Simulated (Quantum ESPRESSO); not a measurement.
Runs of Quantum ESPRESSO 7.5 on GaAs. Symmetry: P6_3mc, No. 186, hexagonal system. Conventional cell: a = 3.994 Å, b = 3.994 Å, c = 6.586 Å, α = 90.00°, β = 90.00°, γ = 120.00°. As (site symmetry 3m) has 4 Ga at 2.45 to 2.46 Å as nearest neighbours. Ga (site symmetry 3m) is surrounded by 4 As at 2.45 to 2.46 Å. Measurements of this composition are mostly on another form, of space group No. 216.

```tsv
level	potentials or basis	form of the LDA correlation	pressure (GPa)	largest force (eV/Å)
PBEsol	GBRV 1.5 PBEsol	-	(a)	-
WC	GBRV 1.5 PBE	-	0.1	0.01
LDA	GBRV 1.5 LDA	PZ81	(b)	-
BLYP	GBRV 1.5 PBE	-	6.6	0.02
```

Alike in all rows: task dielectric tensor; no spin polarisation; cell as given; k mesh 6 × 6 × 2, shifted; cutoff (eV) 762; smearing fermi-dirac 0.05 eV; the mesh is coarse, so values aren't converged.

Estimate the missing entries.

(a) 0.0; (b) -2.0.

Caveats: all runs use coarse meshes; the potentials were made for another functional, which shifts forces and pressure (some runs); the cell is more than 3 GPa from zero pressure, which shifts response properties (some runs).

Cost: 4 timed runs behind this (inputs of 4 atoms) needed 15 to 17 min of wall time each, on one thread of Intel Xeon at 2.5 GHz (Skylake/Cascade Lake). The hosts were shared with other jobs, which can slow a run.
